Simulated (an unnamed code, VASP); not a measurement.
**One calculation of GaAs, two programs**

```
Ga As
1.0
     3.94716    0.00000    0.00000
    -1.97358    3.41834    0.00000
     0.00000    0.00000    6.51214
Ga As
2 2
Direct
  0.33333 0.66667 0.00010
  0.66667 0.33333 0.50010
  0.33333 0.66667 0.37390
  0.66667 0.33333 0.87390
```

Measurements of this composition are mostly on another form, of space group No. 216.

Alike in both runs: functional LDA; k mesh 12 × 12 × 6; occupations gaussian, width 0.01 eV; no spin polarisation.

The unnamed code relaxed the structure, and its values are those at the end. VASP's run is a single point on that final structure, the one shown.

|  | VASP | unnamed code |
| --- | --- | --- |
| version | VASP 6.6.1 | unnamed code |
| potentials or method | VASP PAW LDA potentials, release 64 (Ga_d, As) | scalar-relativistic, plane waves, PAW |
| plane-wave cutoff (eV) | 520 | 420 |
| valence electrons in the cell | 36 | 56 |

VASP gave:

* gap on the k mesh at the Fermi level (eV): 0.55
* least direct gap on the mesh (eV): 0.55
* pressure (GPa): 0.3

Question: Estimate the unnamed code's values.

Answer: gap on the k mesh at the Fermi level (eV): 0.50; least direct gap on the mesh (eV): 0.50; pressure (GPa): 0.0.

The two sets of potentials don't hold the same shells in valence.

A k mesh can miss the band edges.

Run times:

|  | unnamed code | VASP |
| --- | --- | --- |
| wall time | 20 s | not given |
| run on | 2 threads | 1 core |
| processor | Intel Xeon 6975P-C (Granite Rapids) | Intel Xeon Platinum 8488C (Sapphire Rapids) |
| launch command | `dft run input.yaml --threads 2 --pin off --max-ram 5120MiB --backend cpu --events-out ev --progress --plain --runs-dir out` | `mpirun -np 1 vasp_std > vasp.out` |

Each run was timed once on a shared host, so it is rough. The unnamed code's time covers its whole relaxation, of 4 steps. The unnamed code was a development build. These times show the scale of the cost.
